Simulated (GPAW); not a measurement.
Crystal: MgS3.

```
S Mg
1.0
     4.23063    0.00000    0.00000
     0.00000    4.83045    0.00000
     0.00000    0.00000    3.66443
S Mg
3 1
Direct
  0.50000 0.50000 0.65472
  0.00000 0.00000 0.34525
  0.50000 0.00000 0.55686
  0.00000 0.50000 0.10984
```

The cell comes from a database or a generator and needn't be the stable form of this composition.

* Program: GPAW 26.7.0
* Task: relaxation of cell and atoms
* Functional: PBEsol
* Potentials or basis: PAW data sets generated in the run's folder for this functional
* Cutoff: 800 eV
* Basis: pw
* k mesh: 4 × 4 × 5
* Occupations: fermi-dirac, width 0.05 eV
* Spin: no spin polarisation

At the start: pressure -1.9 GPa; volume 18.72 Å³/atom.

Question: Where does the relaxation end?

Answer: Over 12 steps the energy falls by 30.1 meV/atom and the volume is 18.07 Å³/atom (-3.5 %); space group Pmm2 (No. 25, to 0.05 Å).

Step by step:
```tsv
step	energy change (eV)	largest force (eV/Å)	pressure (GPa)	volume (Å³)
1	0.0000	0.6727	-1.95	74.89
2	-0.0234	0.5506	-1.85	74.70
3	-0.1100	0.2798	-0.84	73.20
4	-0.1129	0.2332	-0.69	73.08
5	-0.1185	0.0592	-0.08	72.65
6	-0.1187	0.0567	-0.09	72.65
7	-0.1201	0.0346	-0.10	72.48
8	-0.1203	0.0260	-0.04	72.38
9	-0.1203	0.0277	0.01	72.34
10	-0.1203	0.0271	0.03	72.31
11	-0.1204	0.0284	0.06	72.28
12	-0.1205	0.0188	0.06	72.28
```

Final structure:
```
S Mg
1.0
     4.07531    0.00000    0.00000
     0.00000    4.91226    0.00000
     0.00000    0.00000    3.61050
S Mg
3 1
Cartesian
  2.0377 2.4561 2.3145
  0.0000 0.0000 1.2146
  2.0377 0.0000 2.0703
  0.0000 2.4561 0.4181
```

Caveat: the k mesh is coarse (spacing up to 0.37 Å⁻¹), so the values aren't converged; the real-space grid changes only in steps as the cell moves.

Time and hardware: the PBEsol cell relaxation behind this (4 atoms in its input) took 8 min (wall time) on one thread of Arm Neoverse V1. The host was shared, so the time is rough.
